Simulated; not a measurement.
**NiHg: changes ranked by their effect on the pressure**

```
CELL_PARAMETERS angstrom
3.10170 0.00000 0.00000
0.00000 3.10170 0.00000
0.00000 0.00000 3.25815
ATOMIC_POSITIONS crystal
Ni 0.50000 0.50000 0.50000
Hg 0.00000 0.00000 0.00000
```

Atom numbers follow the list: Ni1, Hg2.

The cell is the one relaxed in the Materials Project (mp-1057320), not relaxed further here; entries there can be hypothetical.

Spin polarisation is left out, and whether a magnetic state lies lower isn't shown here.

These are results of DFT, r2SCAN, all-electron LAPW, scalar-relativistic, not measurements.

Settings: a Γ-centred 11×11×10 k mesh, Fermi–Dirac smearing of 0.05 eV, basis error target 0.25 meV/atom, no spin polarisation.

Spin–orbit coupling is off unless a change turns it on.

In this reference run the pressure is -5.0 GPa (positive in compression). Each change below is made alone, on the same k mesh, with fractional coordinates held unless an atom is moved; x, y and z are the Cartesian axes.

Task: Order the changes by the shift of the pressure, most negative first.
A. functional pbesol
B. functional lda
C. no relativity
D. functional pbe
E. volume scaled by 1.02
F. volume scaled by 0.98

Result: B (-7.4 GPa), A (-2.8 GPa), E (-2.1 GPa), F (+2.4 GPa), D (+4.6 GPa), C (+13.8 GPa).

Run times: 7 timed runs behind this (inputs of 2 atoms) needed 65 s to 2 min of wall time each (median 71 s), on one thread of Arm Neoverse V1 (where recorded). Some hosts were shared, so the times are rough. The program was a development build.
